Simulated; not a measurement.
# Does relaxation matter for the field gradients of MgF2 with Na replacing Mg?

Start: a supercell of MgF2 (rutile type, P4_2/mnm) built from a structure deposited in the COD, with all atoms left at the host's positions.

Space group Pmmm (No. 47); a = 6.5407, b = 6.5407, c = 9.1560 Å.

```
site  Wyckoff  site symmetry       x       y       z
  Na       1a            mmm  0.0000  0.0000  0.0000
 Mg2       2q            mm2  0.0000  0.0000  0.3333
 Mg4       1f            mmm  0.5000  0.5000  0.0000
 Mg5       2t            mm2  0.5000  0.5000  0.3333
 Mg7       2s            mm2  0.5000  0.0000  0.1667
 Mg8       1d            mmm  0.5000  0.0000  0.5000
Mg10       2r            mm2  0.0000  0.5000  0.1667
Mg11       1g            mmm  0.0000  0.5000  0.5000
 F13       2i            2mm  0.3030  0.0000  0.0000
 F14       4w            .m.  0.3030  0.0000  0.3333
 F16       2k            2mm  0.8030  0.5000  0.0000
 F17       4x            .m.  0.8030  0.5000  0.3333
 F19       4v            m..  0.5000  0.3030  0.1667
 F20       2p            m2m  0.5000  0.3030  0.5000
 F22       4u            m..  0.0000  0.8030  0.1667
 F23       2n            m2m  0.0000  0.8030  0.5000
```

One atom of each set is listed.

Computed with an electronic-structure code: DFT, PBE, plane waves and PAW, scalar-relativistic, collinear spin, 420 eV cutoff, Γ-centred 3×3×2 k-points, Fermi–Dirac smearing 0.01 eV. Start moments as typed (μB): 1 on each Na, none on the rest.

The largest force at the start is 1.6 eV/Å. Relaxing the ions at fixed cell moves them by 0.171 Å at most (atom 36, F) and 0.063 Å rms.

```
site  moved (Å)                   first shell before                    first shell after  V_zz before (10²¹ V/m²)  η before
  Na      0.000                   6 F at 1.98–2.00 Å                   6 F at 2.08–2.16 Å                     0.65      0.52
 Mg2      0.014                   6 F at 1.98–2.00 Å                   6 F at 1.94–1.99 Å                     0.67      0.61
 Mg5      0.005                   6 F at 1.98–2.00 Å                   6 F at 1.96–2.00 Å                     0.74      0.22
 Mg7      0.024                   6 F at 1.98–2.00 Å                   6 F at 1.96–1.99 Å                     0.70      0.58
Mg10      0.014                   6 F at 1.98–2.00 Å                   6 F at 1.92–2.02 Å                     0.89      0.26
 F13      0.097       1 Na at 1.98 Å, 2 Mg at 2.00 Å       2 Mg at 1.96 Å, 1 Na at 2.08 Å                     1.85      0.45
 F16      0.001                  3 Mg at 1.98–2.00 Å                  3 Mg at 1.98–2.01 Å                    -3.70      0.48
 F17      0.031                  3 Mg at 1.98–2.00 Å                  3 Mg at 1.96–2.02 Å                    -4.40      0.38
 F22      0.171  2 Mg at 1.98–2.00 Å, 1 Na at 2.00 Å  2 Mg at 1.92–1.94 Å, 1 Na at 2.16 Å                    -4.68      0.48
 F23      0.005                  3 Mg at 1.98–2.00 Å                  3 Mg at 1.98–1.99 Å                    -4.60      0.41
```

Question: How do the gradients change?

Answer: 

```tsv
site	V_zz after	η after	change of V_zz
Na	0.75	0.51	+0.10
Mg2	-0.36	0.94	–
Mg5	0.81	0.13	+0.07
Mg7	-0.95	0.72	–
Mg10	-1.50	0.79	–
F13	-3.21	0.77	-5.06
F16	-3.69	0.49	+0.01
F17	-3.56	0.59	+0.84
F22	-3.75	0.28	+0.93
F23	-3.71	0.76	+0.89
```

The largest change of V_zz along a kept axis is on F13, from 1.85 to -3.21. In per cent, |V_zz| changes by -20 to 0 on F (all sites that start above 2). Where |V_zz| stays above 0.1 and the axes keep their order, η moves most on F23, from 0.41 to 0.76. On F22, Mg5, Na V_xx and V_yy change places (or their axes turn by over 50°), so the two values of η hide a larger change. V_zz changes sign on F13 (same axis). On Mg10, Mg7, Mg2 the largest principal value lies along another axis in the second run, so the two V_zz can't be compared directly. The table leaves out 6 of the 16 sites, with |V_zz| up to 4.77; their tensors move by 0.64 at most along any direction. The statements above cover all sites. The host's own positions weren't relaxed first, so part of the change far from the defect can be the host's relaxation.

The defect repeats with the cell of 36 atoms, so it feels its images: sites between two images don't show the values beside a lone defect, and zeros or small values of η there can come from the images' arrangement. F and Mg carry a gradient in the pure host already, so the values there aren't the defect's effect alone. The defect cell has no gap above 0.1 eV on its mesh, so the values can hang on the smearing and the k-mesh. The cell keeps the host's lattice, where the PBE pressure is 7 GPa. The run lost most of its start moments on Na; a state with other moments may lie lower.
Before: The neighbours have not yet relaxed around the defect (largest force 1.6 eV/Å), so a real crystal will differ.
After: The relaxation keeps the site symmetry mmm of the start, so the impurity can't leave its site; a distortion that would localise the partly filled state isn't explored.

Time and hardware: of two timed runs behind this (inputs of 36 atoms), the shorter took 28 s of wall time and the longer 71 s, on 4 threads of Intel Xeon 6975P-C (Granite Rapids). Launch command: `dft run input.yaml --threads 4 --pin off --max-ram 8192MiB --backend cpu --events-out ev --progress --plain --runs-dir out`. The machines were shared with other jobs. The program was a development build.
